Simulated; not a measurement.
ZnAg: what symmetry allows forces and stress to be

```
Zn Ag
1.0
     1.55083   -2.29968    0.00000
     1.55083    2.29968    0.00000
     0.00000    0.00000    4.42916
Zn Ag
1 1
Direct
  0.50000 0.50000 0.50000
  0.12090 0.12090 0.00000
```

The calculation used DFT PBE, scalar-relativistic, plane waves, PAW.

Settings: cutoff 420 eV, Γ-centred mesh 14×14×8 on the computed 2-atom cell, Gaussian smearing of 0.10 eV; no spin polarisation.

This distorted cell has space group Amm2, with 4 operations.

Question: Without a calculation: in which directions can each atom feel a force?

Answer: A force must be left unchanged by every operation that keeps its atom in place, so it lies in the space that those operations leave fixed. Atoms that the group maps onto each other feel forces of one size.
| atom | site symmetry | operations at the site | equivalent to atom | allowed force (Cartesian) |
| --- | --- | --- | --- | --- |
| Zn1 | mm2 | 4 | 1 | along (1.00, 0.00, 0.00) |
| Ag2 | mm2 | 4 | 2 | along (1.00, 0.00, 0.00) |

That leaves 2 independent force components of 6, tied by 1 condition that the forces sum to zero, so 1 remains. A relaxation in this cell that keeps the symmetry moves the atoms in these directions alone.

Question: And the stress tensor?

Answer: It must be invariant under the point group, which leaves 3 independent components: yz, xz, xy vanish.

Question: Do the computed values obey this?

Answer: Yes. Forces (eV/Å):
```
Zn1  0.844  0.000  0.000
Ag2 -0.845  0.000  0.000
```

Stress (GPa, compression positive, xx yy zz yz xz xy): 4.99 4.55 10.99 0.00 0.00 0.00. The program imposes the same operations on density, forces and stress, so this confirms the analysis and is no independent test of the calculation.

The PBE single point behind this (2 atoms in its input) needed 15 s of wall time on one thread (processor not recorded). The program was a development build.
